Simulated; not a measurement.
## Response of RbCl to small distortions

```
Rb Cl
1.0
     3.74200    0.00000    0.00000
     0.00000    3.74200    0.00000
     0.00000    0.00000    3.74200
Rb Cl
1 1
Direct
  0.00000 0.00000 0.00000
  0.50000 0.50000 0.50000
```

Atom numbers follow the list: Rb1, Cl2.

The cell comes from COD entry 1011313, which wasn't checked; take it as a given geometry.

The calculation used DFT, PBE, all-electron LAPW, scalar-relativistic.

Numerical set-up: a Γ-centred 7×7×7 k mesh, Fermi–Dirac smearing of 0.02 eV, basis error target 0.25 meV/atom, no spin polarisation.

The unchanged cell is at 5.46 GPa, so energy changes include a term −P ΔV where the volume moves.

Semilocal functionals give too small gaps.

x, y and z are the Cartesian axes of the cell as listed; fractional coordinates follow a strain, and an engineering shear is twice the off-diagonal strain component.

Question: One change gave: energy change +9 meV/atom; stress change (xx, yy, zz, yz, xz, xy) -0.87, -0.87, 1.74, 0.00, 0.00, 0.00 GPa, compression positive; gap on the k mesh 5.78 → 5.47 eV. Which change was it?
A. z strained by -4 % at fixed volume
B. atom 2 (Cl) moved by (0.0693, 0.0693, 0.0693) Å
C. x and y strained by +1.5 %, z held

Answer: A. For x and y strained by +1.5 %, z held: energy change -24 meV/atom; stress change (xx, yy, zz, yz, xz, xy) -1.34, -1.34, -0.74, 0.00, 0.00, 0.00 GPa, compression positive; gap on the k mesh 5.78 → 5.55 eV. For atom 2 (Cl) moved by (0.0693, 0.0693, 0.0693) Å: energy change +7 meV/atom; stress change (xx, yy, zz, yz, xz, xy) 0.17, 0.17, 0.17, 0.13, 0.13, 0.13 GPa, compression positive; change of the force on Cl2 (-0.139, -0.139, -0.139) eV/Å; gap on the k mesh 5.78 → 5.78 eV.

Question: What force constant does this one finite step give for Cl2 along its displacement (all its periodic images move with it)?

Answer: k = −ΔF·u/|u|² = 2.00 eV/Å², so the force pulls the atom back.

Timing: 4 timed runs behind this (inputs of 2 atoms) took 7.9 to 14 s of wall time each, on one thread of Arm Neoverse V2 (where recorded). Launch command of the longest: `dft run input.yaml --threads 1 --pin off --max-ram 2048MiB --backend cpu --events-out ev --progress --plain --runs-dir out`. Some hosts were shared, so the times are rough. The program was a development build.
